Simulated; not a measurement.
## AlHO2, one structure, two calculations

Cell: an entry of the Crystallography Open Database (COD) whose atoms were relaxed with PBE, the cell held.

Space group Pnma (No. 62); a = 9.4253, b = 2.8452, c = 4.4007 Å.

```csv
site,Wyckoff,site symmetry,x,y,z
Al,4c,.m.,0.8570,0.7500,0.0504
H,4c,.m.,0.0926,0.7500,0.4126
O9,4c,.m.,0.1965,0.7500,0.7011
O13,4c,.m.,0.0552,0.7500,0.1964
```

One atom of each set is listed.

First run. The numbers come from a DFT calculation (PBE, plane waves and PAW, scalar-relativistic, 420 eV cutoff, Γ-centred 3×8×5 k-points, Fermi–Dirac smearing 0.02 eV).

```json
{"site": "Al", "V_zz (10²¹ V/m²)": "0.73", "η": "0.71"}
{"site": "H", "V_zz (10²¹ V/m²)": "2.36", "η": "0.02"}
{"site": "O9", "V_zz (10²¹ V/m²)": "-2.89", "η": "0.53"}
{"site": "O13", "V_zz (10²¹ V/m²)": "7.83", "η": "0.13"}
```

Second run. The same atoms and settings, except that the functional is r2SCAN and the cutoff is 500 eV.

Problem. What does the second run give?

Solution. 

```csv
site,V_zz,η,change of V_zz
Al,0.72,0.69,-0.01
H,2.26,0.03,-0.10
O9,-2.85,0.51,+0.04
O13,8.15,0.12,+0.32
```

The largest change of V_zz is on O13, from 7.83 to 8.15. In per cent, |V_zz| changes by -2 on Al, -4 on H, -1 to +4 on O (all sites that start above 0.5).

For the first run: At this cell the principal stresses reach 5 GPa in size with PBE, which can matter for small gradients.
For the second run: The largest force is 0.4 eV/Å, so the atoms aren't at the calculated equilibrium and relaxing them would move these values. With these PAW files V_zz is typically within 2 to 3 % of all-electron values, but misses above 10 % occur on Al.

Of two timed runs behind this (inputs of 16 atoms), the shorter needed 35 s of wall time and the longer 48 s, on one thread of Arm Neoverse V2. Launch command: `dft run input.yaml --threads 1 --pin off --max-ram 2560MiB --backend cpu --events-out ev --progress --plain --runs-dir out`. The hosts were shared with other jobs. The program was a development build.
